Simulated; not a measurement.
Relativistic treatment of Th

```
Th
1.0
     0.00000    2.54215    2.54215
     2.54215    0.00000    2.54215
     2.54215    2.54215    0.00000
Th
1
Direct
  0.00000 0.00000 0.00000
```

The conventional cell has a = 5.084 Å, b = 5.084 Å, c = 5.084 Å, α = 90.00°, β = 90.00°, γ = 90.00°. Th (atom 1) is surrounded by 12 Th at 3.60 Å.

The cell is COD entry 9008485, as deposited and not checked against the literature; nothing was relaxed.

One fixed cell is solved with PBE by all-electron LAPW under different relativistic treatments. Pressure is positive in compression.

Settings: a Γ-centred 14×14×14 k mesh, Fermi–Dirac smearing of 0.05 eV, basis error target 1 meV/atom, no spin polarisation.

```json
{"setting": "scalar-relativistic", "P (GPa)": "-1.28"}
{"setting": "non-relativistic", "P (GPa)": "?"}
{"setting": "with spin–orbit coupling", "P (GPa)": "?"}
{"setting": "scalar-relativistic, point nuclei", "P (GPa)": "-1.28"}
```

Question: Give the missing entry: row "non-relativistic", column "P (GPa)".

Answer: -14.58.

Question: Give the missing entry: row "with spin–orbit coupling", column "P (GPa)".

Answer: -0.99.

Timing: 4 timed runs behind this took 9.5 s to 1.9 min of wall time each, on one thread (processor not recorded). The program was a development build.
